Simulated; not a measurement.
**Orbital-resolved density of states of LiPb**

```
CELL_PARAMETERS angstrom
2.49350 1.43962 2.06267
-2.49350 1.43962 2.06267
0.00000 -2.87925 2.06267
ATOMIC_POSITIONS crystal
Li 0.50000 0.50000 0.50000
Pb 0.00000 0.00000 0.00000
```

Atom numbers follow the list: Li1, Pb2.

The cell is COD entry 1523130, as deposited and not checked against the literature; nothing was relaxed.

Spin–orbit coupling is left out, though it moves levels of the heavy atoms by tenths of an eV or more.

Method: DFT, PBE, all-electron LAPW, scalar-relativistic.

The runs use a Γ-centred 10×10×10 k mesh, Fermi–Dirac smearing of 0.03 eV, basis error target 1 meV/atom, no spin polarisation.

States per eV for one atom of each kind, in 0.4 eV bins named by their centres, from the Fermi level, projected on a minimal set of Löwdin-orthogonalised atomic shells; orbitals are real harmonics on the Cartesian axes, equal curves share a column, and empty bins are left out, as is all above 2.3 eV, near the top of the computed bands.

Pb2 6p:

```
# E all pz px=py
-9.9 0.02 0.01 0.01
-9.5 0.04 0.01 0.01
-9.1 0.07 0.02 0.02
-8.7 0.10 0.03 0.03
-8.3 0.10 0.04 0.03
-7.9 0.09 0.03 0.03
-7.5 0.07 0.02 0.02
-7.1 0.04 0.01 0.01
-6.7 0.02 0.01 0.01
-6.3 0.01 0.00 0.00
-3.9 0.03 0.01 0.01
-3.5 0.27 0.09 0.09
-3.1 0.49 0.16 0.16
-2.7 0.83 0.29 0.27
-2.3 0.90 0.29 0.30
-1.9 0.85 0.28 0.29
-1.5 0.79 0.25 0.27
-1.1 0.77 0.25 0.26
-0.7 0.70 0.22 0.24
-0.3 0.62 0.20 0.21
0.1 0.51 0.17 0.17
0.5 0.56 0.19 0.19
0.9 0.53 0.18 0.18
1.3 0.50 0.17 0.17
1.7 0.55 0.18 0.19
2.1 0.58 0.19 0.19
```

Li1 2s:

```
# E all
-10.3 0.04
-9.9 0.10
-9.5 0.11
-9.1 0.09
-8.7 0.06
-8.3 0.03
-7.9 0.01
-3.9 0.01
-3.5 0.04
-3.1 0.06
-2.7 0.06
-2.3 0.05
-1.9 0.04
-1.5 0.03
-1.1 0.03
-0.7 0.03
-0.3 0.02
0.1 0.02
0.5 0.02
0.9 0.02
1.3 0.02
1.7 0.03
2.1 0.04
```

Pb2 6s:

```
# E all
-10.3 0.05
-9.9 0.17
-9.5 0.28
-9.1 0.48
-8.7 0.68
-8.3 0.61
-7.9 0.56
-7.5 0.51
-7.1 0.31
-6.7 0.17
-6.3 0.10
-5.9 0.03
-3.5 0.01
-3.1 0.02
-2.7 0.03
-2.3 0.04
-1.9 0.05
-1.5 0.06
-1.1 0.07
-0.7 0.08
-0.3 0.08
0.1 0.07
0.5 0.07
0.9 0.06
1.3 0.05
1.7 0.04
2.1 0.04
```

The run behind this (2 atoms in its input) needed 17 s of wall time on one thread (processor not recorded). Launch command: `dft run input.yaml --threads 1 --pin off --max-ram 2048MiB --backend cpu --events-out ev --progress --plain --runs-dir out`. The program was a development build.
